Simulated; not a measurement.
A run of the program is set up as follows.

Contents of input:

```
crystal:
  lattice:
    - [6.40523845, 0.0, 0.0]
    - [0.0, 6.40523845, 0.0]
    - [0.0, 0.0, 4.18432545]
  atoms:
    - { symbol: Ca, position: [0.0, 0.0, 0.0] }
    - { symbol: Ca, position: [0.5, 0.5, 0.5] }
    - { symbol: Cl, position: [0.19679613, 0.80320387, 0.5] }
    - { symbol: Cl, position: [0.30320387, 0.30320387, 0.0] }
    - { symbol: Cl, position: [0.80320387, 0.19679613, 0.5] }
    - { symbol: Cl, position: [0.69679613, 0.69679613, 0.0] }
hamiltonian:
  xc: pbe0
  pseudopotentials: { kind: paw }
kpoints:
  mp_grid: { grid: [4, 4, 4] }
  band_path:
    path:
      - [[0.0, 0.0, 0.0], [0.0, 0.5, 0.0], [0.5, 0.5, 0.0], [0.0, 0.0, 0.0], [0.0, 0.0, 0.5], [0.0, 0.5, 0.5], [0.5, 0.5, 0.5], [0.0, 0.0, 0.5]]
      - [[0.0, 0.5, 0.0], [0.0, 0.5, 0.5]]
      - [[0.5, 0.5, 0.0], [0.5, 0.5, 0.5]]
    npoints: 4
scf:
  occupations: { method: fermi_dirac, width: 0.05 }
  n_extra_bands: 15
output:
  forces: true
  stress: true
  eigenvalues: true
  fatbands: false
```

Q: Predict the largest force.

A: 0.024 eV/Å.

Q: Estimate the band gap on the k mesh.

A: 7.61 eV, direct.

Stress tensor (GPa, compression positive):
```
0.24 0.00 0.00
0.00 0.24 0.00
0.00 0.00 0.15
```

Caveat: the PAW data sets come from PBE, with cores solved anew for the run's functional, which leaves a small shift of forces and pressure; the thresholds are loose for stress.

Time and hardware: the PBE0 band structure behind this (6 atoms in its input) needed 70 s of wall time on one NVIDIA H100 GPU, with 2 threads of AMD EPYC 7R13 (Zen 3). The host was shared, and the program was a development build.
